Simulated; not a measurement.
## Notes on YGe2Rh2

```xyz
5
Lattice="-2.0420 2.0420 5.0799 2.0420 -2.0420 5.0799 2.0420 2.0420 -5.0799" Properties=species:S:1:pos:R:3 pbc="T T T"
Y     0.0000    0.0000    0.0000
Ge    0.0000    0.0000    3.8404
Ge    0.0000    0.0000    6.3194
Rh    0.0000    2.0420    2.5400
Rh    2.0420    0.0000    2.5400
```

The numbers come from plane-wave PAW DFT: PBE, no spin polarisation, 420 eV, 11×11×11 Γ-centred k points, gaussian occupations (width 0.0326 eV). Nothing was relaxed.

Task: What happens at the Fermi level?

Result: It is a metal, with about 2.3 states/eV a cell as the mean within 0.25 eV of the Fermi level, mostly Rh d (44 %), Y d (27 %) and Ge p (21 %).

Task: Is it stable against the elements?

Result: -0.87 eV an atom against the elements' usual phases (free molecules for gases, crystals otherwise, with no correction for O₂ or N₂), so it is bound against them; other compounds may still compete. Relaxing would lower it.

Task: What does the stress say?

Result: The pressure is 7.5 GPa (compression positive), so with the atoms held at these fractions the cell would first expand.

Task: Give the Bader charges.

Result: Bader charges in e: Y +1.66, Ge -0.13, Rh -0.70. In the mean Y gives up most and Rh takes most.

Task: What do density and ELF say about some of the short contacts?

Result: Ge–Rh at 2.42 Å: least valence density 0.51 e/Å³ and ELF 0.37 there. Ge–Ge at 2.48 Å: least valence density 0.44 e/Å³ and ELF 0.62 there. Y–Ge at 3.14 Å: least valence density 0.15 e/Å³ and ELF 0.14 there. Both are smooth PAW fields, read partly inside the augmentation spheres.

Origin: a database entry at a rescaled volume.

The run behind this (5 atoms in its input) took 77 s on one thread (processor not recorded). The program was a development build.
